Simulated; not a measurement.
**A point defect in GaN**

These are results of DFT PBEsol, scalar-relativistic, plane waves, PAW, not measurements. Run with 420 eV cutoff, 2×2×2 k-mesh, shifted by half a step, Gaussian smearing of 0.01 eV, collinear spin in charge 0 alone.

Host crystal, relaxed:

```
CELL_PARAMETERS angstrom
3.18281 0.00000 0.00000
-1.59141 2.75640 0.00000
0.00000 0.00000 5.18521
ATOMIC_POSITIONS crystal
Ga 0.66667 0.33333 0.49918
Ga 0.33333 0.66667 0.99918
N 0.66667 0.33333 0.87582
N 0.33333 0.66667 0.37582
```

Supercell of 36 atoms, rows in host cell vectors: 2 1 -1; -1 -2 -1; -1 1 -1. Atoms relax at the host's cell from a start displaced at random by 0.06 Å near the defect, so other minima may exist. The cell is small, so energies carry finite-size errors of tenths of an eV. The host's Kohn–Sham gap is 1.88 eV. Atoms are taken from and returned to the elements' standard states. Charged cells are corrected for image charges with the computed static dielectric tensor (mean 10.5) and aligned with the host's potential at far atoms (alignment terms reach 0.11 eV). No band-filling term is added, and the Fermi level counts from the host's valence band top.

Starting moments were lost in some runs.

The defect is a foreign atom on a Ga site at (0.667, 0.333, 0.499) of the host cell.

| charge | E_f at the valence band top (eV) | over the neutral state (eV) | moment (μB) | largest move (Å) | atoms near the site |
| --- | --- | --- | --- | --- | --- |
| 0 | 1.22 | 0.00 | 0.00 | 0.09 | 4 N at 2.04 Å |
| -1 | 1.35 | 0.12 | 0.00 | 0.09 | 3 N at 2.02 Å, 1 N at 2.04 Å |

Among the charges computed the stable one is 0 at the valence band top, changing to -1 at 0.12 eV. In charge 0 the cell has partly filled bands: a level of the defect may be part filled, the carrier may sit in the host's bands, or levels may cross between the k points, so transitions that involve it are doubtful.

(1) Which element is it? Judge by the nearest distance in charge 0 and covalent radii.
A. H
B. Mg
C. Sr
D. Sc
E. F

## Answers

(1) B. The nearest neighbour is N at 2.04 Å, and the summed covalent radii with N are 1.28 Å for F, 1.02 Å for H, 2.12 Å for Mg, 2.41 Å for Sc, 2.66 Å for Sr, so Mg fits best. Bonds can miss such sums by a tenth of an ångström or more.

Cost: 3 runs of about 28 core-minutes in all, on AMD EPYC (Zen 3) (shared hosts).